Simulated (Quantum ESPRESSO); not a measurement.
Moving spin-orbit coupling in WMo

```yaml
crystal:
  lattice:
    - [1.57928, -2.23430, 0.00000]
    - [1.57928, 2.23430, 0.00000]
    - [0.00000, 0.00000, 4.48659]
  atoms:
    - { symbol: W, position: [0.50000, 0.50000, 0.50000] }
    - { symbol: Mo, position: [0.00000, 0.00000, 0.00000] }
```

The cell comes from a database or a generator and needn't be the stable form of this composition.

Kept alike: task band structure; functional PBEsol; k mesh 10 × 10 × 6; occupations fermi-dirac, width 0.05 eV. Program: Quantum ESPRESSO, potentials by row: PseudoDojo 0.4.1 SR PBEsol standard (off); PseudoDojo 0.4 FR PBEsol standard (on), cutoff 1088 eV. The mesh is that of the run's cell of 2 atoms.

| spin-orbit coupling | pressure (GPa) |
| --- | --- |
| off | -5.40 |
| on | -4.77 |

Pressure is positive in compression; the values hold the error of the finite cutoff, so their zero can differ a little from the energy's minimum. For a metal such a mesh leaves the last digits unconverged.

The pressure runs from -5.40 (off) to -4.77 GPa (on).

Wall times with 2 atoms in the input: PBEsol band structure, 2.6 min; PBEsol band structure with spin-orbit coupling, 13 min. They ran on 2 MPI ranks of Intel Xeon at 2.5 GHz (Skylake/Cascade Lake). The times give a sense of scale, and aren't a controlled comparison. The hosts were shared with other jobs, which can slow a run. Quantum ESPRESSO was version 7.5.
